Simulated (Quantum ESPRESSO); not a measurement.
Crystal: SiO2.

```
Si O
1.0
     4.91656    0.00000    0.00000
    -2.45828    4.25786    0.00000
     0.00000    0.00000    5.43163
Si O
3 6
Direct
  0.46880 0.00000 0.66667
  0.53120 0.53120 0.00000
  0.00000 0.46880 0.33333
  0.73144 0.14454 0.45218
  0.85546 0.58690 0.11885
  0.41310 0.26856 0.78551
  0.26856 0.41310 0.21449
  0.58690 0.85546 0.88115
  0.14454 0.73144 0.54782
```

The cell comes from a database or a generator and needn't be the stable form of this composition.

```yaml
Program: Quantum ESPRESSO 7.5
Task: single point
Functional: PBE
Potentials_or_basis: SSSP 1.3 efficiency PBE
Cutoff: 748 eV
Density_cutoff: 5987 eV
k_mesh: 6 × 6 × 5
Occupations: fermi-dirac, width 0.05 eV
Spin: no spin polarisation
```

On this cell: pressure 6.0 GPa; largest force 0.313 eV/Å; band gap on the k mesh 5.95 eV, indirect (least direct gap 6.26 eV).

The same run follows on a disturbed copy (atoms moved at random, drawn with an rms of 0.05 Å):

```
Si O
1.0
     4.91656    0.00000    0.00000
    -2.45828    4.25786    0.00000
     0.00000    0.00000    5.43163
Si O
3 6
Direct
  0.46275 0.00081 0.65838
  0.54026 0.53192 0.00870
  0.99486 0.46168 0.32975
  0.72974 0.14584 0.45459
  0.86388 0.58409 0.12448
  0.40572 0.25796 0.78498
  0.27477 0.41722 0.21532
  0.59150 0.86766 0.87807
  0.15500 0.74249 0.55810
```

What changes?

The energy moves by +80.1 meV/atom; pressure 7.8 GPa; largest force 6.843 eV/Å; band gap on the k mesh 5.62 eV, indirect (least direct gap 5.82 eV).

Forces on the atoms (eV/Å):
```
Si   2.556  1.436  2.861
Si  -1.179  0.849 -3.409
Si   2.064  1.082  3.122
O    0.918  0.294 -1.231
O   -1.438  1.034 -1.762
O   -0.905  2.553  1.707
O   -0.360 -0.430  0.892
O    1.357 -1.811  1.381
O   -3.012 -5.007 -3.561
```

Stress tensor (GPa, compression positive):
```
12.47  4.16  1.26
 4.16  4.96 -2.04
 1.26 -2.04  6.10
```

Caveats: an odd mesh through Γ misses points on the zone boundary, where band edges often lie.

Of two timed runs behind this (PBE single point; inputs of 9 atoms), the shorter needed 2.3 min of wall time and the longer 6.3 min, on one thread of Arm Neoverse V1. Launch command: `OMP_NUM_THREADS=1 pw.x -in pw.in > pw.out`. The hosts were shared, so the times are rough.
